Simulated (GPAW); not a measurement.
TiZn:

```
CELL_PARAMETERS angstrom
3.12375 0.00000 0.00000
0.00000 3.12375 0.00000
0.00000 0.00000 3.12375
ATOMIC_POSITIONS crystal
Ti 0.67625 0.47595 0.57246
Zn 0.82375 0.02405 0.92754
```

The cell comes from a database or a generator and needn't be the stable form of this composition.

The cell isn't the ideal one: atom 2 moved 1.20 Å.

```yaml
Program: GPAW 26.7.0
Task: relaxation of cell and atoms
Functional: PBEsol
Potentials_or_basis: PAW data sets generated in the run's folder for this functional
Cutoff: 600 eV
Basis: pw
k_mesh: 7 × 7 × 7
Occupations: fermi-dirac, width 0.05 eV
Spin: no spin polarisation
```

At the start: pressure 54.3 GPa; volume 15.24 Å³/atom.

How do energy, volume and symmetry change on relaxing?

Over 25 steps the energy falls by 2605.1 meV/atom and the volume is 14.81 Å³/atom (-2.8 %); space group Pmmm (No. 47, to 0.05 Å).

Step by step:
| step | energy change (eV) | largest force (eV/Å) | pressure (GPa) | volume (Å³) |
| --- | --- | --- | --- | --- |
| 1 | 0.0000 | 12.0117 | 54.35 | 30.48 |
| 2 | -3.3722 | 3.4992 | 8.34 | 34.05 |
| 3 | -3.9133 | 2.4310 | -0.92 | 35.08 |
| 4 | -4.4092 | 1.5629 | -9.13 | 35.68 |
| 5 | -4.7134 | 1.0528 | -11.86 | 35.08 |
| 6 | -4.9493 | 0.5938 | -9.47 | 33.23 |
| 7 | -5.0086 | 0.6166 | -6.71 | 32.13 |
| 8 | -5.1080 | 0.5055 | -0.55 | 30.08 |
| 9 | -5.1465 | 0.1001 | 3.25 | 29.08 |
| 10 | -5.1549 | 0.1185 | 1.97 | 29.35 |
| 11 | -5.1695 | 0.1534 | -0.04 | 29.80 |
| 12 | -5.1817 | 0.1579 | -1.26 | 30.08 |
| 13 | -5.1894 | 0.1576 | -1.42 | 30.10 |
| 14 | -5.1932 | 0.1672 | -0.90 | 29.96 |
| 15 | -5.1968 | 0.1671 | -0.21 | 29.78 |
| 16 | -5.2012 | 0.1413 | 0.49 | 29.59 |
| 17 | -5.2046 | 0.0970 | 0.64 | 29.55 |
| 18 | -5.2062 | 0.0746 | 0.32 | 29.62 |
| 19 | -5.2084 | 0.0801 | -0.04 | 29.69 |
| 20 | -5.1900 | 0.2508 | -1.23 | 29.97 |
| 21 | -5.2098 | 0.0669 | -0.19 | 29.72 |
| 22 | -5.2102 | 0.0583 | -0.18 | 29.71 |
| 23 | -5.2103 | 0.0320 | -0.04 | 29.66 |
| 24 | -5.2102 | 0.0235 | 0.05 | 29.64 |
| 25 | -5.2101 | 0.0176 | 0.08 | 29.63 |

Final structure:
```
CELL_PARAMETERS angstrom
2.86415 0.00385 -0.01332
-0.00439 3.75663 -0.00034
0.00994 -0.00015 2.75345
ATOMIC_POSITIONS crystal
Ti 0.49980 0.50026 0.49958
Zn 0.00020 0.99974 0.00043
```

Caveat: the real-space grid changes only in steps as the cell moves.

Run time: a run of the PBEsol cell relaxation behind this (2 atoms in its input) took 38 min on one thread of Arm Neoverse V2. The host was shared with other jobs, which can slow a run.
